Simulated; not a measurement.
## SrSnP: computed properties

These are results of DFT PBEsol, scalar-relativistic, plane waves, PAW, not measurements.

Cutoff 420 eV; k points 8×8×4 on the computed 6-atom cell (Γ-centred); Gaussian smearing, width 0.10 eV; no spin polarisation.

The structure is relaxed at this level of theory with its symmetry kept. Whether it is the stable form of this composition wasn't checked.

```
CELL_PARAMETERS angstrom
4.32120 0.00000 0.00000
0.00000 4.32120 0.00000
0.00000 0.00000 8.88811
ATOMIC_POSITIONS crystal
Sr 0.00000 0.50000 0.66753
Sr 0.50000 0.00000 0.33247
Sn 0.50000 0.00000 0.94795
Sn 0.00000 0.50000 0.05205
P 0.00000 0.50000 0.32872
P 0.50000 0.00000 0.67128
```

| Property | Result |
| --- | --- |
| Space group | P4/nmm (No. 129) |
| Volume per atom | 27.66 Å³ |
| Formation energy from the elements' standard states (uncorrected) | -0.768 eV/atom |
| Kohn–Sham band gap | none (metal) |
| Density of states at the Fermi level | 1.78 states/eV per cell |
| Löwdin character within 0.5 eV of the Fermi level | Sn 5p 45 %, P 3p 39 %, unprojected 8 % |
| Bulk modulus | 46 GPa |
| Its pressure derivative | 4.1 |
| Bader charges (e) | Sr (2 in the cell) 1.37, Sn (2 in the cell) 0.05, P (2 in the cell) -1.41 |

Run times: 9 of the runs behind this needed 3.4 to 61 s of wall time each (median 16 s), on 1 to 4 threads of AMD EPYC 9R45 (Zen 5) or Arm Neoverse V2 (where recorded). Some hosts were shared with other jobs. The program was a development build.
